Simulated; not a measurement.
# Sr₂Rh: strain energy, fitted

Sr₂Rh, Fm-3m, a = 7.346 Å. The structure is a Materials Project entry; whether it is the stable form wasn't checked. The program: PBE, PAW, 420 eV, Γ-centred 8×8×6 mesh on 6 atoms, Gaussian smearing 0.10 eV; no spin polarisation. Series: equal strain along all axes, cell held, atoms fixed by symmetry; x is the strain in per cent. y is the free energy over the unstrained cell, V0 = 33.031 Å³/atom.

| x (%) | y (meV/atom) |
| --- | --- |
| -4.5 | ? |
| -3.0 | 28.12 |
| -1.5 | 6.73 |
| 0.0 | 0.00 |
| 1.5 | 6.13 |
| 3.0 | 23.55 |
| 4.5 | 50.86 |

Question: Fit y = c2 x² + c3 x³ to the other rows, turn c2 into a modulus, and predict the missing energy.

Answer: Least squares on the rows shown. y = 2.8759 x² − 0.081517 x³. In eV per unit strain² c2 is 28.76; the stiffness is B for this strain (E = 9/2 B V0 ε², shape held): 2 × 28.76 × 160.2 / (9 × 33.031) = 31 GPa. At x = -4.5 the fit asked for gives 65.67 meV/atom. The run gave 66.22 meV/atom, so the fit is 0.55 meV/atom too low, 0.83 % of the span of the series, against an rms of 0.07 meV/atom on the fitted rows. The row lies outside the fitted range. With a term in x⁴ added, a fit to the same known rows predicts 66.29 meV/atom, so most of the miss is curvature that the known rows already hold.

Run times: 7 of the runs behind this (PBE single point; inputs of 6 atoms) took 29 to 43 s of wall time each (median 32 s), on one thread (processor not recorded). The program was a development build.
